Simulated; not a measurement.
GdAg: the change of pressure with volume scale

Periodic Kohn-Sham DFT of a crystal at fixed atoms, scaled to volume_scale times the given cell; pressure positive in compression, energy less spherical unpolarised free atoms, largest_vzz the field gradient of largest size among the nuclei. The results are calculated, by an electronic-structure code.

The cell before it is scaled or strained (space group Pm-3m, No. 221):
```
GdAg
1.0
      3.6600     0.0000     0.0000
      0.0000     3.6600     0.0000
      0.0000     0.0000     3.6600
Gd Ag
1 1
Direct
  0.50000 0.50000 0.50000
  0.00000 0.00000 0.00000
```

Settings of every row: method frozen-core PAW; functional PBE; relativity scalar; k mesh 10x10x10; filling fermi-dirac; smearing width 0.03 eV; wave cutoff 420 eV; paw set soft_2.

Atom:
```csv
element,start moment (bohr magneton)
Gd,7
Ag,0
```

Limits: no spin-orbit coupling on heavy atoms; open f shell, the state may not be the lowest; with one magnetic atom in the cell only parallel moments are possible.

```csv
row,volume scale,V (Å³/atom),pressure (GPa),cell moment (bohr magneton)
1,0.9405,23.055,5.774,7.231
2,0.98,24.024,?,?
3,1,24.514,1.346,7.141
4,1.02,25.004,0.133,7.123
5,1.06,25.985,-1.951,7.101
```

Question: what pressure should row 2 give?

Worked fit of pressure. Take u = (V_r/V)^(2/3) − 1 with V_r = 24.759 Å³ an atom, which is twice the finite (Eulerian) strain; such expansions in the strain, on which the Birch-Murnaghan equation of state is built, carry the rest volume and the bulk modulus. The shown rows have u = 0.04869, 0.00665, -0.00654, -0.03171. Least squares give pressure = 0.7239 + 91.991 × u + 240.85 × u² GPa; a straight line predicts inner rows, each left out in turn, worse (root mean square 0.24 against 0.00075 GPa). All shown rows lie on it to the printed digit. The withheld row has u = 0.02029, so the fit gives 0.7239 + 91.991 × (0.02029) + 240.85 × (0.02029)² = 2.690 GPa.

The calculation gave 2.681 GPa. The fit lies 0.009 GPa (0.12 % of the column's range) above it; its largest miss of a shown row is 0.000 GPa.

The other values of row 2: cell moment 7.168 bohr magneton.

Timing: 5 timed runs behind this (inputs of 2 atoms) took 22 to 47 s of wall time each (median 28 s), on one thread (processor not recorded). The program was a development build.
